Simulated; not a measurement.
## Sr2ScTaO6 — 87Sr NMR of the central transition

Cell: a computed structure from the Materials Project (it need not be an observed phase), taken as it stands.

Space group P2_1/c (No. 14); a = 5.7348, b = 5.7619, c = 9.9447 Å, β = 125.20°.

```
site  Wyckoff  site symmetry       x       y       z
  Sr       4e              1  0.7469  0.5243  0.7513
  Sc       2a             -1  0.0000  0.0000  0.0000
  Ta       2d             -1  0.5000  0.0000  0.5000
  O9       4e              1  0.8019  0.9884  0.7432
 O13       4e              1  0.7432  0.2870  0.9699
 O17       4e              1  0.6814  0.7732  0.9685
```

One atom of each set is listed.

All values are calculated (DFT, PBE, plane waves and PAW, scalar-relativistic, 420 eV cutoff, Γ-centred 5×4×3 k-points, Fermi–Dirac smearing 0.02 eV), not measured.

87Sr has I = 9/2 and Q = 305.0 mb (Pyykkö 2018); at 9.4 T its Larmor frequency is ν₀ = 17.4 MHz. Only the quadrupole interaction is simulated: positions count from each site's isotropic chemical shift, and shift anisotropy, dipolar and J coupling are left out.

Task: Simulate the second-order pattern (static powder, Gaussian broadening 20 kHz) of site Sr (12 O at 2.56–3.31 Å).

Result: The calculation gives C_Q = -25.9 MHz and η = 0.76, so ν_Q = 1.08 MHz and the centre of gravity lies at -3680 ppm (-64.0 kHz).

| offset (kHz) | height |
| --- | --- |
| -341.5 | 0 |
| -318.6 | 13 |
| -295.8 | 33 |
| -272.9 | 36 |
| -250.0 | 37 |
| -227.1 | 39 |
| -204.3 | 42 |
| -181.4 | 44 |
| -158.5 | 48 |
| -135.6 | 52 |
| -112.8 | 57 |
| -89.9 | 65 |
| -67.0 | 78 |
| -44.2 | 100 |
| -21.3 | 90 |
| 1.6 | 87 |
| 24.5 | 96 |
| 47.3 | 84 |
| 70.2 | 45 |
| 93.1 | 36 |
| 116.0 | 33 |
| 138.8 | 29 |
| 161.7 | 11 |
| 184.6 | 0 |

Without spin–orbit coupling (the program notes it for Sr) the gradients can shift by some per cent, and by up to a factor of two, as the program warns.

Hardware: 1 thread of Arm Neoverse V2 (aarch64; 8 cores open to the job, memory cap 2.5 GiB, no GPU), a shared host with a load of 0.2 a core. Wall time 61 s, CPU time 61 s, peak memory 0.9 GiB.
